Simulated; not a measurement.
# Zr2O (Pn-3m), one atom moved along a line

All numbers below come from DFT PBEsol, scalar-relativistic, plane waves, PAW. The runs took a 420 eV cutoff, a Γ-centred 10×10×10 mesh and Gaussian smearing (0.15 eV). No spin polarisation. Energies are free energies at this smearing, counted from the undisturbed cell; pressure is positive in compression.

Zero of the scan (relaxed at this level; it needn't be the usual structure):

```
Zr O
1.0
     4.80029    0.00000    0.00000
     0.00000    4.80029    0.00000
     0.00000    0.00000    4.80029
Zr O
4 2
Direct
  0.25000 0.25000 0.75000
  0.75000 0.25000 0.25000
  0.25000 0.75000 0.25000
  0.75000 0.75000 0.75000
  0.00000 0.00000 0.00000
  0.50000 0.50000 0.50000
```

Atom 5 (O) is moved by x along the Cartesian unit vector (0.577, 0.577, -0.577); the cell and all other atoms stay fixed. The cell is metallic on the mesh throughout.

| x (Å) | ΔE (meV/cell) | force along x on the moved atoms (eV/Å) | pressure (GPa) |
| --- | --- | --- | --- |
| -0.3000 | ? | 1.42 | ? |
| -0.2400 | 205.9 | 1.36 | 1.0 |
| -0.1800 | 128.2 | 1.21 | 0.6 |
| -0.0600 | 17.4 | 0.55 | 0.1 |
| 0.0000 | 0.0 | 0.00 | 0.0 |
| 0.1200 | 94.0 | -1.73 | 0.4 |
| 0.2400 | 465.5 | ? | ? |
| 0.3000 | 813.0 | -6.95 | 3.4 |

Q: Give the withheld values.

A: ΔE (meV/cell) at x (Å) = -0.3000: 289.9; pressure (GPa) at x (Å) = -0.3000: 1.3; force along x on the moved atoms (eV/Å) at x (Å) = 0.2400: -4.73; pressure (GPa) at x (Å) = 0.2400: 2.0.

Cost: 8 runs of about 4.5 core-minutes in all, on Intel Xeon Processor @ 2.70GHz (shared hosts).